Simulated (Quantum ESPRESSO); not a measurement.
PdPt, 6 atoms in the cell. The cell holds a slab with vacuum, 6 atoms: a = 2.767 Å, b = 2.767 Å, c = 26.401 Å, α = 90.00°, β = 90.00°, γ = 120.00°. 

```yaml
Program: Quantum ESPRESSO 7.5
Task: work function
Functional: RPBE
Dispersion: D3(BJ)
Potentials_or_basis: unnamed-code NC SR PBE
Cutoff: 1143 eV
Density_cutoff: 4572 eV
k_mesh: 11 × 11 × 1
Occupations: gaussian, width 0.1 eV
Spin: no spin polarisation
Boundary_across_the_vacuum: dipole
Tefield: yes
Dipfield: yes
Emaxpos: 0.981
Eopreg: 0.0379
Eamp: 0
Mixing_mode: local-TF
Mixing_beta: 0.3
Most_SCF_iterations: 150
SCF_threshold: 6e-09 Ry
```

Potentials or basis: unnamed-code NC SR PBE.

Launch:

```console
$ OMP_NUM_THREADS=1 mpirun -n 2 pw.x -nk 2 -in pw.in > pw.out
$ OMP_NUM_THREADS=1 mpirun -n 1 pp.x -in pp_density.in > pp_density.out
$ OMP_NUM_THREADS=1 mpirun -n 1 pp.x -in pp_potential.in > pp_potential.out
$ OMP_NUM_THREADS=1 mpirun -n 1 pp.x -in pp_elf.in > pp_elf.out
```

Hardware: 2 MPI ranks on Arm Neoverse V1, with other jobs on the host.

**Question.** How long does it take, and how much memory?

**Answer.** Run time: 25 min on 2 MPI ranks on Arm Neoverse V1, with other jobs on the host, peak memory 1.5 GiB a rank. Counts: scf iterations 24, k pools 2, bands 69, k points 61, g dense 122883.
